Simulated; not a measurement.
The geometry is COD entry 1527761, unchecked; take it as a test cell. The listed cell was then made from it by scaling, straining or moving an atom.

VRu: DFT, PBE, all-electron LAPW, scalar-relativistic.

The relaxation starts from this cell:

```
CELL_PARAMETERS angstrom
2.92896 0.00000 0.00000
0.00000 2.92896 0.00000
0.00000 0.00000 2.92896
ATOMIC_POSITIONS crystal
V 0.50000 0.50000 0.50000
Ru 0.00000 0.00000 0.00000
```

Output:

```
The last accepted step is kept in <dir> (removed where the run ends without a failure and the disk answers)
LAPW: plane waves up to 9.074 Å⁻¹, error target 1.0e-3 eV per atom; small_component_spin mean_spin; V in spheres of 1.202 Å, 13 of its electrons in bands, Dirac shells []; Ru in spheres of 1.258 Å, 32 of its electrons in bands, Dirac shells []
Engine: dft
Pseudopotentials: kind: all_electron
Pseudopotential: V, LAPW, valence charge 13, Koelling and Harmon's equation, gaussian nucleus
Pseudopotential: Ru, LAPW, valence charge 32, Koelling and Harmon's equation, gaussian nucleus
Functional definition: PBE
  parameter kappa = 0.804
  parameter beta = 0.06672455060314922
  exchange = pbe_x(kappa = kappa, mu = beta*pi^2/3)
  correlation = pbe_c(beta = beta)
Crystal: 2 atoms, lattice volume = 25.127 Å³
Basis set: ecut = 313.69321524679975 eV, 305 PW (Γ), exchange–correlation at level 2
Bands: 28, of which v1, the nominal top of the filled ones, is band 23 counted from 1 (22 counted from 0)
Symmetry: 48 space group operations
Space group: Pm-3m (ITA 221), of the structure as read, at distance tolerance 2.9e-5 Å
Magnetic group: BNS 221.92 (UNI 1594), of the structure as read, at distance tolerance 2.9e-5 Å
k-points: 56 of 1331
Non-local potential: V, projectors of the file, none
Non-local potential: Ru, projectors of the file, none
Initial density: superposition of atomic densities (chi_scale 0.1, normalization cell)
Starting moments: Σ|m| = 1.5 μB on 1 of 2 sites
Initial wavefunctions: plane waves of lowest kinetic energy (no species holds an atomic orbital)
Functional: x = pbe(κ = 0.804, μ = 0.2195149727645171), c = pbe(β = 0.06672455060314922)
iter 1 solved again at ethr=6.07e-3 eV; its pass at ethr=1.00e-1 eV (dr2=2.73e0 eV) is discarded
SCF iter   1: F=—  HF=-149128.919970 eV  |F-HF|=—  |Δ(HF+E_count)|=         —  Δρ=5.00e-2 (↑5.00e-2 ↓4.77e-2)  dr2=2.74e0  dr2_m=5.15e-2  M=0.839 μB ∫|m|=1.227 μB  β_m=0.30  ethr=6.07e-3  ⟨swp⟩=2.0  Hψ=19711  notcnv=0
Mixer restart at iter 1: flushing history
preconditioner: auto → none  [metal: Δε(μ)=0.023 eV  Ē_g=6.023 eV  σ=0.050 eV  W_gap=0.11  n_scr=6 (ndim 8)  ℏωp=26.7 eV  f_vac=0.000  D(μ)=1.43/eV (n_scr^D=18)  sad-step TF]
iter 2 solved again at ethr=2.33e-4 eV; its pass at ethr=6.07e-3 eV (dr2=1.05e-1 eV) is discarded
SCF iter   2: F=—  HF=-149127.389012 eV  |F-HF|=—  |Δ(HF+E_count)|=    1.53e0  Δρ=2.10e-2 (↑2.10e-2 ↓1.26e-2)  dr2=1.05e-1  dr2_m=2.71e-2  M=0.864 μB ∫|m|=1.188 μB  β_m=0.31  ethr=2.33e-4  ⟨swp⟩=2.0  Hψ=15428  notcnv=0
SCF iter   3: F=—  HF=-149127.620863 eV  |F-HF|=—  |Δ(HF+E_count)|=         —  Δρ=2.24e-2 (↑2.24e-2 ↓2.15e-2)  dr2=6.33e-2  dr2_m=9.25e-2  M=0.548 μB ∫|m|=0.702 μB  β_m=0.31  ethr=2.33e-4  ⟨swp⟩=2.2  Hψ=9892  notcnv=0
Mixer restart at iter 3: flushing history
SCF iter   4: F=—  HF=-149127.596681 eV  |F-HF|=—  |Δ(HF+E_count)|=   2.42e-2  Δρ=1.73e-2 (↑1.73e-2 ↓1.36e-2)  dr2=1.29e-2  dr2_m=5.06e-2  M=0.529 μB ∫|m|=0.666 μB  β_m=0.65  ethr=1.41e-4  ⟨swp⟩=2.0  Hψ=9095  notcnv=0
SCF iter   5: F=—  HF=-149127.798161 eV  |F-HF|=—  |Δ(HF+E_count)|=         —  Δρ=2.45e-2 (↑1.87e-2 ↓2.45e-2)  dr2=7.46e-1  dr2_m=5.04e-3  M=0.373 μB ∫|m|=0.493 μB  β_m=0.65  ethr=2.86e-5  ⟨swp⟩=3.0  Hψ=10792  notcnv=0
the basis was enlarged: its passes take 739.1 KiB over the memory plan, 2 of 2 planned eigensolver slots
SCF iter   6: F=—  HF=-149127.607938 eV  |F-HF|=—  |Δ(HF+E_count)|=   1.90e-1  Δρ=4.46e-3 (↑4.46e-3 ↓1.71e-3)  dr2=3.89e-3  dr2_m=2.03e-3  M=0.376 μB ∫|m|=0.454 μB  β_m=0.59  ethr=2.86e-5  ⟨swp⟩=3.0  Hψ=10582  notcnv=0
SCF iter   7: F=—  HF=-149127.604642 eV  |F-HF|=—  |Δ(HF+E_count)|=   3.30e-3  Δρ=1.44e-3 (↑9.48e-4 ↓1.44e-3)  dr2=2.10e-4  dr2_m=2.72e-4  M=0.348 μB ∫|m|=0.415 μB  β_m=0.77  ethr=8.64e-6  ⟨swp⟩=2.6  Hψ=9502  notcnv=0
SCF iter   8: F=—  HF=-149127.605234 eV  |F-HF|=—  |Δ(HF+E_count)|=   5.92e-4  Δρ=1.01e-3 (↑3.25e-4 ↓1.01e-3)  dr2=6.14e-4  dr2_m=4.40e-5  M=0.303 μB ∫|m|=0.352 μB  β_m=0.89  ethr=4.66e-7  ⟨swp⟩=3.0  Hψ=9747  notcnv=0
SCF iter   9: F=—  HF=-149127.605355 eV  |F-HF|=—  |Δ(HF+E_count)|=   1.21e-4  Δρ=2.95e-4 (↑2.40e-4 ↓2.95e-4)  dr2=2.91e-6  dr2_m=1.62e-5  M=0.273 μB ∫|m|=0.312 μB  β_m=0.94  ethr=4.66e-7  ⟨swp⟩=2.5  Hψ=9494  notcnv=0
SCF iter  10: F=—  HF=-149127.605387 eV  |F-HF|=—  |Δ(HF+E_count)|=   3.16e-5  Δρ=1.80e-4 (↑1.62e-4 ↓1.80e-4)  dr2=4.41e-7  dr2_m=6.69e-6  M=0.253 μB ∫|m|=0.288 μB  β_m=0.97  ethr=6.47e-9  ⟨swp⟩=3.0  Hψ=10504  notcnv=0
SCF iter  11: F=—  HF=-149127.605403 eV  |F-HF|=—  |Δ(HF+E_count)|=   1.63e-5  Δρ=9.44e-5 (↑8.50e-5 ↓9.44e-5)  dr2=6.07e-7  dr2_m=1.77e-6  M=0.228 μB ∫|m|=0.257 μB  β_m=0.99  ethr=9.81e-10  ⟨swp⟩=3.7  Hψ=10897  notcnv=0
SCF iter  12: F=—  HF=-149127.605405 eV  |F-HF|=—  |Δ(HF+E_count)|=   1.58e-6  Δρ=5.19e-5 (↑2.89e-5 ↓5.19e-5)  dr2=1.77e-6  dr2_m=1.61e-7  M=0.213 μB ∫|m|=0.240 μB  β_m=0.99  ethr=9.81e-10  ⟨swp⟩=3.1  Hψ=10570  notcnv=0
SCF iter  13: F=—  HF=-149127.605404 eV  |F-HF|=—  |Δ(HF+E_count)|=   1.43e-7  Δρ=5.46e-6 (↑3.81e-6 ↓5.46e-6)  dr2=2.45e-9  dr2_m=4.31e-9  M=0.208 μB ∫|m|=0.235 μB  β_m=1.00  ethr=9.81e-10  ⟨swp⟩=3.0  Hψ=10044  notcnv=0
SCF iter  14: F=—  HF=-149127.605405 eV  |F-HF|=—  |Δ(HF+E_count)|=   1.30e-8  Δρ=2.09e-6 (↑1.11e-6 ↓2.09e-6)  dr2=3.66e-9  dr2_m=1.32e-10  M=0.207 μB ∫|m|=0.234 μB  β_m=0.98  ethr=9.05e-12 (applied; sched 5.44e-12)  ⟨swp⟩=3.0  Hψ=10279  notcnv=0
SCF iter  15: F=-149127.605405 eV  HF=-149127.605405 eV  |F-HF|=1.51e-9  |Δ(HF+E_count)|=  2.91e-11  Δρ=7.97e-7 (↑7.97e-7 ↓4.71e-7)  dr2=6.35e-10  dr2_m=1.18e-11  M=0.207 μB ∫|m|=0.234 μB  ethr=7.93e-12 (applied; sched 5.44e-12)  ⟨swp⟩=2.1  Hψ=9351  notcnv=0
SCF 1 converged in 15 iterations: F = -149127.605405 eV  dr2 = 6.35e-10
relax step   1: F+E_penalty+E_count = -149127.60540450 eV  Δ(F+E_penalty+E_count) = +0.000e0 eV  max|allowed force component| = 1.972e-30 eV/Å  Δτ_max = 0.0000 Å  P = +22.791 GPa  Ω = 25.127 Å³  (15 SCF iters, accepted)
Crystal: 2 atoms, lattice volume = 27.802 Å³
Basis set: ecut = 293.235720060896 eV, 305 PW (Γ), exchange–correlation at level 2
Initial density: handed on by an earlier stage of this run
Starting moments: Σ|m| = 1.5 μB on 1 of 2 sites; this step starts from the density that it was given
Initial wavefunctions: those handed on with the density
iter 1 solved again at ethr=1.69e-5 eV; its pass at ethr=1.00e-1 eV (dr2=7.62e-3 eV) is discarded
SCF iter   1: F=—  HF=-149127.731591 eV  |F-HF|=—  |Δ(HF+E_count)|=         —  Δρ=5.03e-3 (↑2.54e-3 ↓5.03e-3)  dr2=7.58e-3  dr2_m=3.10e-3  M=0.319 μB ∫|m|=0.359 μB  β_m=0.30  ethr=1.69e-5  ⟨swp⟩=3.2  Hψ=16366  notcnv=0
preconditioner: auto → Kerker (q_TF=auto, 2.956 Å⁻¹)  [metal: Δε(μ)=0.019 eV  Ē_g=5.098 eV  σ=0.050 eV  W_gap=0.09  n_scr=18 (ndim 8)  ℏωp=25.4 eV  f_vac=0.000  D(μ)=3.21/eV (n_scr^D=32)]
spin=Collinear: Kerker preconditioning applied to the charge; magnetization (m = ρ↑ − ρ↓) channel mixes plain (no charge-response kernel on spin).
SCF iter   2: F=—  HF=-149127.730821 eV  |F-HF|=—  |Δ(HF+E_count)|=   7.69e-4  Δρ=4.30e-3 (↑3.30e-3 ↓4.30e-3)  dr2=1.68e-3  dr2_m=3.53e-3  M=0.357 μB ∫|m|=0.405 μB  β_m=0.65  ethr=1.69e-5  ⟨swp⟩=2.0  Hψ=9366  notcnv=0
SCF iter   3: F=—  HF=-149127.731210 eV  |F-HF|=—  |Δ(HF+E_count)|=   3.89e-4  Δρ=3.91e-3 (↑2.98e-3 ↓3.91e-3)  dr2=1.74e-3  dr2_m=2.86e-3  M=0.418 μB ∫|m|=0.478 μB  β_m=0.11  ethr=3.74e-6  ⟨swp⟩=2.0  Hψ=9370  notcnv=0
SCF iter   4: F=—  HF=-149127.731071 eV  |F-HF|=—  |Δ(HF+E_count)|=   1.39e-4  Δρ=3.08e-3 (↑2.65e-3 ↓3.08e-3)  dr2=3.09e-4  dr2_m=2.06e-3  M=0.442 μB ∫|m|=0.512 μB  β_m=0.32  ethr=3.74e-6  ⟨swp⟩=2.0  Hψ=9025  notcnv=0
SCF iter   5: F=—  HF=-149127.731590 eV  |F-HF|=—  |Δ(HF+E_count)|=   5.18e-4  Δρ=9.93e-4 (↑9.93e-4 ↓3.03e-4)  dr2=4.67e-4  dr2_m=4.91e-5  M=0.543 μB ∫|m|=0.658 μB  β_m=0.56  ethr=6.87e-7  ⟨swp⟩=3.0  Hψ=10202  notcnv=0
iter 6 solved again at ethr=3.60e-8 eV; its pass at ethr=6.87e-7 eV (dr2=1.62e-5 eV) is discarded
SCF iter   6: F=—  HF=-149127.731261 eV  |F-HF|=—  |Δ(HF+E_count)|=   3.28e-4  Δρ=6.95e-4 (↑6.95e-4 ↓5.07e-4)  dr2=1.62e-5  dr2_m=9.09e-5  M=0.548 μB ∫|m|=0.667 μB  β_m=0.78  ethr=3.60e-8  ⟨swp⟩=2.0  Hψ=15788  notcnv=0
SCF iter   7: F=—  HF=-149127.731309 eV  |F-HF|=—  |Δ(HF+E_count)|=   4.80e-5  Δρ=1.41e-4 (↑1.41e-4 ↓1.25e-4)  dr2=1.93e-5  dr2_m=1.16e-6  M=0.567 μB ∫|m|=0.704 μB  β_m=0.89  ethr=3.60e-8  ⟨swp⟩=3.0  Hψ=10216  notcnv=0
SCF iter   8: F=—  HF=-149127.731310 eV  |F-HF|=—  |Δ(HF+E_count)|=   6.15e-7  Δρ=5.20e-5 (↑4.40e-5 ↓5.20e-5)  dr2=4.81e-7  dr2_m=5.31e-7  M=0.567 μB ∫|m|=0.705 μB  β_m=0.94  ethr=3.60e-8  ⟨swp⟩=2.1  Hψ=9358  notcnv=0
SCF iter   9: F=—  HF=-149127.731310 eV  |F-HF|=—  |Δ(HF+E_count)|=   7.05e-8  Δρ=2.25e-5 (↑2.25e-5 ↓2.24e-5)  dr2=6.75e-9  dr2_m=1.25e-7  M=0.565 μB ∫|m|=0.704 μB  β_m=0.87  ethr=1.07e-9  ⟨swp⟩=3.0  Hψ=9628  notcnv=0
SCF iter  10: F=—  HF=-149127.731310 eV  |F-HF|=—  |Δ(HF+E_count)|=   4.09e-8  Δρ=7.40e-6 (↑7.40e-6 ↓3.45e-6)  dr2=2.77e-8  dr2_m=5.25e-9  M=0.566 μB ∫|m|=0.704 μB  β_m=0.94  ethr=1.50e-11  ⟨swp⟩=3.0  Hψ=10167  notcnv=0
SCF iter  11: F=—  HF=-149127.731310 eV  |F-HF|=—  |Δ(HF+E_count)|=   1.43e-9  Δρ=1.52e-6 (↑1.18e-6 ↓1.52e-6)  dr2=3.73e-10  dr2_m=3.04e-10  M=0.566 μB ∫|m|=0.704 μB  β_m=0.97  ethr=1.50e-11  ⟨swp⟩=2.3  Hψ=9405  notcnv=0
SCF iter  12: F=-149127.731310 eV  HF=-149127.731310 eV  |F-HF|=7.86e-10  |Δ(HF+E_count)|=  7.28e-10  Δρ=7.87e-7 (↑4.95e-7 ↓7.87e-7)  dr2=2.21e-10  dr2_m=7.30e-11  M=0.566 μB ∫|m|=0.704 μB  ethr=8.07e-12 (applied; sched 1.00e-12)  ⟨swp⟩=2.0  Hψ=9349  notcnv=0
SCF 2 converged in 12 iterations: F = -149127.731310 eV  dr2 = 2.21e-10
relax step   2: F+E_penalty+E_count = -149127.73130975 eV  Δ(F+E_penalty+E_count) = -1.259e-1 eV  max|allowed force component| = 1.052e-30 eV/Å  Δτ_max = 0.0000 Å  P = -5.145 GPa  Ω = 27.802 Å³  (12 SCF iters, accepted)
Crystal: 2 atoms, lattice volume = 27.267 Å³
Basis set: ecut = 297.05527790554044 eV, 305 PW (Γ), exchange–correlation at level 2
iter 1 solved again at ethr=3.64e-7 eV; its pass at ethr=1.00e-1 eV (dr2=1.64e-4 eV) is discarded
SCF iter   1: F=—  HF=-149127.741357 eV  |F-HF|=—  |Δ(HF+E_count)|=         —  Δρ=1.20e-3 (↑8.31e-4 ↓1.20e-3)  dr2=1.72e-4  dr2_m=2.44e-4  M=0.537 μB ∫|m|=0.668 μB  β_m=0.65  ethr=3.64e-7  ⟨swp⟩=4.0  Hψ=16978  notcnv=0
preconditioner: auto → none  [metal: Δε(μ)=0.024 eV  Ē_g=5.208 eV  σ=0.050 eV  W_gap=0.12  n_scr=6 (ndim 8)  ℏωp=25.6 eV  f_vac=0.000  D(μ)=2.69/eV (n_scr^D=32)]
SCF iter   2: F=—  HF=-149127.741267 eV  |F-HF|=—  |Δ(HF+E_count)|=   8.98e-5  Δρ=7.84e-4 (↑7.84e-4 ↓5.57e-4)  dr2=3.21e-5  dr2_m=1.11e-4  M=0.530 μB ∫|m|=0.656 μB  β_m=0.65  ethr=3.64e-7  ⟨swp⟩=2.5  Hψ=9475  notcnv=0
SCF iter   3: F=—  HF=-149127.741464 eV  |F-HF|=—  |Δ(HF+E_count)|=   1.97e-4  Δρ=7.74e-4 (↑3.85e-4 ↓7.74e-4)  dr2=4.84e-4  dr2_m=2.69e-5  M=0.518 μB ∫|m|=0.640 μB  β_m=0.55  ethr=7.13e-8  ⟨swp⟩=3.0  Hψ=10267  notcnv=0
SCF iter   4: F=—  HF=-149127.741282 eV  |F-HF|=—  |Δ(HF+E_count)|=   1.82e-4  Δρ=2.60e-4 (↑2.60e-4 ↓1.76e-4)  dr2=7.63e-5  dr2_m=9.76e-7  M=0.516 μB ∫|m|=0.632 μB  β_m=0.49  ethr=7.13e-8  ⟨swp⟩=3.0  Hψ=10179  notcnv=0
iter 5 solved again at ethr=6.18e-9 eV; its pass at ethr=7.13e-8 eV (dr2=2.78e-6 eV) is discarded
SCF iter   5: F=—  HF=-149127.741253 eV  |F-HF|=—  |Δ(HF+E_count)|=   2.85e-5  Δρ=9.25e-5 (↑9.25e-5 ↓2.89e-5)  dr2=2.78e-6  dr2_m=7.59e-7  M=0.514 μB ∫|m|=0.630 μB  β_m=0.71  ethr=6.18e-9  ⟨swp⟩=2.0  Hψ=15787  notcnv=0
SCF iter   6: F=—  HF=-149127.741255 eV  |F-HF|=—  |Δ(HF+E_count)|=   1.52e-6  Δρ=3.24e-5 (↑3.24e-5 ↓2.43e-5)  dr2=3.99e-8  dr2_m=1.99e-7  M=0.512 μB ∫|m|=0.627 μB  β_m=0.86  ethr=6.17e-9  ⟨swp⟩=2.3  Hψ=9386  notcnv=0
SCF iter   7: F=—  HF=-149127.741255 eV  |F-HF|=—  |Δ(HF+E_count)|=   2.66e-7  Δρ=7.79e-6 (↑7.79e-6 ↓5.32e-6)  dr2=8.90e-9  dr2_m=9.94e-9  M=0.511 μB ∫|m|=0.624 μB  β_m=0.87  ethr=8.86e-11  ⟨swp⟩=3.0  Hψ=10440  notcnv=0
SCF iter   8: F=—  HF=-149127.741255 eV  |F-HF|=—  |Δ(HF+E_count)|=   1.86e-9  Δρ=3.32e-6 (↑3.32e-6 ↓2.37e-6)  dr2=7.93e-10  dr2_m=1.98e-9  M=0.511 μB ∫|m|=0.624 μB  β_m=0.89  ethr=1.98e-11  ⟨swp⟩=2.7  Hψ=9525  notcnv=0
SCF iter   9: F=-149127.741255 eV  HF=-149127.741255 eV  |F-HF|=4.22e-9  |Δ(HF+E_count)|=  6.69e-10  Δρ=1.07e-6 (↑1.07e-6 ↓9.11e-7)  dr2=1.88e-9  dr2_m=2.93e-12  M=0.511 μB ∫|m|=0.624 μB  ethr=8.15e-12 (applied; sched 1.76e-12)  ⟨swp⟩=2.4  Hψ=9412  notcnv=0
SCF 3 converged in 9 iterations: F = -149127.741255 eV  dr2 = 1.88e-9
relax step   3: F+E_penalty+E_count = -149127.74125496 eV  Δ(F+E_penalty+E_count) = -9.945e-3 eV  max|allowed force component| = 1.906e-30 eV/Å  Δτ_max = 0.0000 Å  P = -0.736 GPa  Ω = 27.267 Å³  (9 SCF iters, accepted)
Crystal: 2 atoms, lattice volume = 27.184 Å³
Basis set: ecut = 297.65895068057216 eV, 305 PW (Γ), exchange–correlation at level 2
iter 1 solved again at ethr=1.12e-8 eV; its pass at ethr=1.00e-1 eV (dr2=5.04e-6 eV) is discarded
SCF iter   1: F=—  HF=-149127.741450 eV  |F-HF|=—  |Δ(HF+E_count)|=         —  Δρ=1.82e-4 (↑1.28e-4 ↓1.82e-4)  dr2=3.62e-6  dr2_m=5.68e-6  M=0.507 μB ∫|m|=0.619 μB  β_m=0.65  ethr=1.12e-8  ⟨swp⟩=4.0  Hψ=17021  notcnv=0
preconditioner: auto → none  [metal: Δε(μ)=0.001 eV  Ē_g=5.227 eV  σ=0.050 eV  W_gap=0.01  n_scr=6 (ndim 8)  ℏωp=25.7 eV  f_vac=0.000  D(μ)=2.72/eV (n_scr^D=32)]
SCF iter   2: F=—  HF=-149127.741448 eV  |F-HF|=—  |Δ(HF+E_count)|=   2.08e-6  Δρ=1.19e-4 (↑1.19e-4 ↓9.29e-5)  dr2=3.71e-7  dr2_m=2.77e-6  M=0.506 μB ∫|m|=0.617 μB  β_m=0.65  ethr=8.05e-9  ⟨swp⟩=2.5  Hψ=9479  notcnv=0
SCF iter   3: F=—  HF=-149127.741451 eV  |F-HF|=—  |Δ(HF+E_count)|=   3.01e-6  Δρ=1.03e-4 (↑4.60e-5 ↓1.03e-4)  dr2=7.72e-6  dr2_m=5.34e-7  M=0.504 μB ∫|m|=0.614 μB  β_m=0.57  ethr=8.25e-10  ⟨swp⟩=3.0  Hψ=10392  notcnv=0
SCF iter   4: F=—  HF=-149127.741449 eV  |F-HF|=—  |Δ(HF+E_count)|=   2.34e-6  Δρ=4.53e-5 (↑4.53e-5 ↓3.16e-5)  dr2=2.40e-6  dr2_m=2.48e-8  M=0.503 μB ∫|m|=0.613 μB  β_m=0.49  ethr=8.25e-10  ⟨swp⟩=3.0  Hψ=10257  notcnv=0
SCF iter   5: F=—  HF=-149127.741448 eV  |F-HF|=—  |Δ(HF+E_count)|=   8.91e-7  Δρ=1.70e-5 (↑1.70e-5 ↓3.89e-6)  dr2=1.26e-7  dr2_m=1.97e-8  M=0.503 μB ∫|m|=0.613 μB  β_m=0.71  ethr=8.25e-10  ⟨swp⟩=2.6  Hψ=9483  notcnv=0
iter 6 solved again at ethr=1.00e-12 eV; its pass at ethr=2.79e-10 eV (dr2=2.19e-10 eV) is discarded
SCF iter   6: F=—  HF=-149127.741448 eV  |F-HF|=—  |Δ(HF+E_count)|=   2.92e-8  Δρ=4.48e-6 (↑4.19e-6 ↓4.48e-6)  dr2=2.18e-10  dr2_m=4.63e-9  M=0.503 μB ∫|m|=0.612 μB  β_m=0.85  ethr=5.53e-12 (applied; sched 1.00e-12)  ⟨swp⟩=2.0  Hψ=15816  notcnv=0
SCF iter   7: F=-149127.741448 eV  HF=-149127.741448 eV  |F-HF|=2.07e-8  |Δ(HF+E_count)|=   1.15e-8  Δρ=2.73e-6 (↑2.73e-6 ↓1.93e-6)  dr2=9.82e-9  dr2_m=1.07e-10  M=0.502 μB ∫|m|=0.612 μB  ethr=8.81e-12 (applied; sched 1.00e-12)  ⟨swp⟩=3.0  Hψ=10153  notcnv=0
SCF 4 converged in 7 iterations: F = -149127.741448 eV  dr2 = 9.82e-9
relax step   4: F+E_penalty+E_count = -149127.74144767 eV  Δ(F+E_penalty+E_count) = -1.927e-4 eV  max|allowed force component| = 8.546e-31 eV/Å  Δτ_max = 0.0000 Å  P = -0.007 GPa  Ω = 27.184 Å³  (7 SCF iters, accepted)
iter 1 solved again at ethr=2.50e-12 eV; its pass at ethr=1.00e-1 eV (dr2=1.12e-9 eV) is discarded
SCF iter   1: F=—  HF=-149127.741447 eV  |F-HF|=—  |Δ(HF+E_count)|=         —  Δρ=1.65e-6 (↑1.65e-6 ↓1.16e-6)  dr2=2.44e-10  dr2_m=4.74e-10  M=0.502 μB ∫|m|=0.612 μB  β_m=0.65  ethr=1.07e-11 (applied; sched 2.50e-12)  ⟨swp⟩=5.2  Hψ=18519  notcnv=0  reapply=25
preconditioner: auto → none  [metal: Δε(μ)=0.004 eV  Ē_g=5.228 eV  σ=0.050 eV  W_gap=0.02  n_scr=6 (ndim 8)  ℏωp=25.7 eV  f_vac=0.000  D(μ)=2.73/eV (n_scr^D=32)]
SCF iter   2: F=—  HF=-149127.741447 eV  |F-HF|=—  |Δ(HF+E_count)|=   1.18e-8  Δρ=1.04e-6 (↑8.93e-7 ↓1.04e-6)  dr2=6.63e-11  dr2_m=2.26e-10  M=0.502 μB ∫|m|=0.612 μB  β_m=0.65  ethr=7.96e-12 (applied; sched 1.00e-12)  ⟨swp⟩=2.0  Hψ=9349  notcnv=0
SCF iter   3: F=-149127.741447 eV  HF=-149127.741447 eV  |F-HF|=3.71e-8  |Δ(HF+E_count)|=   4.89e-9  Δρ=3.15e-6 (↑3.15e-6 ↓2.58e-6)  dr2=1.57e-8  dr2_m=2.18e-11  M=0.502 μB ∫|m|=0.612 μB  ethr=7.96e-12 (applied; sched 1.00e-12)  ⟨swp⟩=2.0  Hψ=9348  notcnv=0
SCF 5 converged in 3 iterations: F = -149127.741447 eV  dr2 = 1.57e-8
relax step   5: F+E_penalty+E_count = -149127.74144675 eV  Δ(F+E_penalty+E_count) = +9.129e-7 eV  max|allowed force component| = 2.399e-30 eV/Å  Δτ_max = 0.0000 Å  P = -0.007 GPa  Ω = 27.184 Å³  stress off target by 7.24e-3 GPa  SCF on the basis re-selected at this cell (its energy is not comparable with the rows above)  (3 SCF iters)
basis re-selected at this cell: Δ(F+E_penalty+E_count) = +9.129e-7 eV, ΔP = -0.000 GPa vs the last step (what re-selecting the basis moved, after the strain that the cell walked since its last selection, with what the two solves' SCF thresholds leave and, on support functions, any second-order correction that the steps lacked; it is no measure of the basis error at this ecutwfc). This SCF's stress stands 7.24e-3 GPa from its target on what of the cell is left free (relax.cell.stress_tol is 5.00e-2 GPa) and its largest allowed force component is 2.40e-30 eV/Å (relax.f_tol is 5.00e-3 eV/Å): within both
SCF converged after 3 iterations
Magnetization: 0.5024 μB (22.7512 up, 22.2488 down)
Absolute magnetization: 0.6116 μB (∫|ρ↑−ρ↓|)
Spin contamination: 0.0124 ħ² per cell (⟨S²⟩ above its minimum at these occupations)
Per-site moments (μB) at R_I (Å): [(0.5043464164724014, 1.2339918827453227), (-0.04526698087822467, 1.2918680002650145)]
Free energy (F): -149127.741447 eV
Harris-Foulkes:  -149127.741447 eV  (|F-HF|=3.71e-8)
Internal energy: -149127.718442 eV  (E = F + TS)
E sigma→0 (E₀):  -149127.729945 eV
Entropy (-TS):   -0.023004 eV (-11.502 meV/atom)
Fermi energy:    21.965987 eV
--- Per-component energies (eV) ---
  E_band       = -5184.747997
  E_kinetic    = 154318.986390
  E_xc         = -4877.829747
  E_electrostatic = -298568.875085  (all electrons and nuclei)
  E_smearing   = -0.023004  (= −TS)
  E_closure    = 0.000000  (closes the sum)
  E_atoms      = -149109.627462  (free atoms, spherical and without spin; not in F)
  Σ components = -149127.741447   (vs F -149127.741447, Δ=0.00e0)
  Basis errors (estimates in eV, not in F): energy 2.9e-4 per atom: plane waves 2.2e-4 (1.2e-4 summed), levels above the bands 8.5e-24, relativity 4.0e-8, radial functions 7.0e-5, core shells 4.8e-7; eigenvalues (radial functions only) 1.2e-6; not estimated: angular momenta, meshes, grids; target (lapw.basis_error) 1.0e-3; muffin-tin radii V 1.234 Å, Ru 1.292 Å
--- Forces (eV/Å), atoms counted from 1 ---
  atom   1  V      0.00000000    -0.00000000    -0.00000000
  atom   2  Ru    -0.00000000     0.00000000    -0.00000000
  max |Σ_I F_I| component: 3.35e-30 eV/Å
--- Stress (GPa, compression-positive) ---
       -0.007237       0.000000      -0.000000
        0.000000      -0.007237      -0.000000
       -0.000000      -0.000000      -0.007237
  P = ⅓ Tr σ = -0.0072 GPa (-0.072 kbar)
--- Relaxed structure (4 steps of the walk, 4 accepted, 1 SCFs on fresh bases) ---
  F+E_penalty+E_count = -149127.74144675 eV   max|allowed force component| = 2.399e-30 eV/Å   (the final SCF, on the basis selected at the relaxed cell)
  cell:  # Å, volume = 27.1845 Å³
    - [3.006816299220095, -4.9753190230003596e-34, -1.300002712461384e-33]
    - [-7.5432256155166735e-34, 3.006816299220095, 0.0]
    - [-1.300002712461384e-33, 0.0, 3.006816299220095]
  atoms:
    - { symbol: V, position: [0.5, 0.5, 0.5] }
    - { symbol: Ru, position: [8.767290885814164e-35, -5.479556803632945e-36, -1.6438670410901562e-35] }
```

Run time: the run behind this (2 atoms in its input) needed 2.9 min of wall time on one thread (processor not recorded). Command: `dft run input.yaml --threads 1 --pin off --max-ram 3072MiB --backend cpu --events-out ev --progress --plain --runs-dir out`. The program was a development build.
